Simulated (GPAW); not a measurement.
Runs of GPAW 26.7.0 on AlN. Symmetry: P6_3mc, No. 186, hexagonal system. Conventional cell: a = 3.113 Å, b = 3.113 Å, c = 4.981 Å, α = 90.00°, β = 90.00°, γ = 120.00°. Al (site symmetry 3m) is surrounded by 4 N at 1.89 Å. N (site symmetry 3m) has 4 Al at 1.89 Å as nearest neighbours. 

| task | level | potentials or basis | cell | band path | band points | optimizer | fmax | max steps | gap on the mesh (eV) | pressure (GPa) | largest force (eV/Å) |
| --- | --- | --- | --- | --- | --- | --- | --- | --- | --- | --- | --- |
| band structure | SCAN | GPAW PAW data sets (gpaw-data 1.2.1), pw | as given | GMKGALHA,LM,KH | 100 | - | - | - | 4.90 | -1.3 | - |
| relaxation of cell and atoms | RPBE+D4 | the program's PAW data sets (release 1.2.1) made for this functional, pw | relaxed | - | - | BFGS | 0.05 eV/Å | 40 | 4.33 | 0.0 | 0.01 |
| band structure | LDA | the program's PAW data sets (release 1.2.1) made for this functional, pw | as given | GMKGALHA,LM,KH | 100 | - | - | - | 4.28 | -3.9 | 0.12 |
| band structure | optPBE-vdW | GPAW PAW data sets (gpaw-data 1.2.1), pw | as given | GMKGALHA,LM,KH | 60 | - | - | - | (a) | - | (b) |
| band structure | LDA | JTH PAW 2.0, LDA, pw | as given | GMKGALHA,LM,KH | 80 | - | - | - | 4.23 | -5.2 | 0.12 |

Alike in all rows: no spin polarisation; k mesh 7 × 7 × 4; cutoff (eV) 800; smearing fermi-dirac 0.05 eV.

Fill in the values left out.

(a) 4.45; (b) 0.13.

Caveats: the PAW data sets were made with another functional, which shifts forces and pressure a little (some runs); the forces don't sum to zero, a sign of grid noise (some runs); the real-space grid changes only in steps as the cell moves (some runs); the program truncates these outside data sets (some runs).

Runs at the PBE level aren't shown here.

Wall-clock times with 4 atoms in the input: optPBE-vdW band structure, 47 s; LDA band structure (2 runs), 55 to 74 s each; RPBE+D4 cell relaxation, 2.6 min; SCAN band structure, 3.9 min. They ran on one thread of Arm Neoverse V1 or Arm Neoverse V2. This isn't a like-for-like benchmark. The hosts were shared with other jobs.
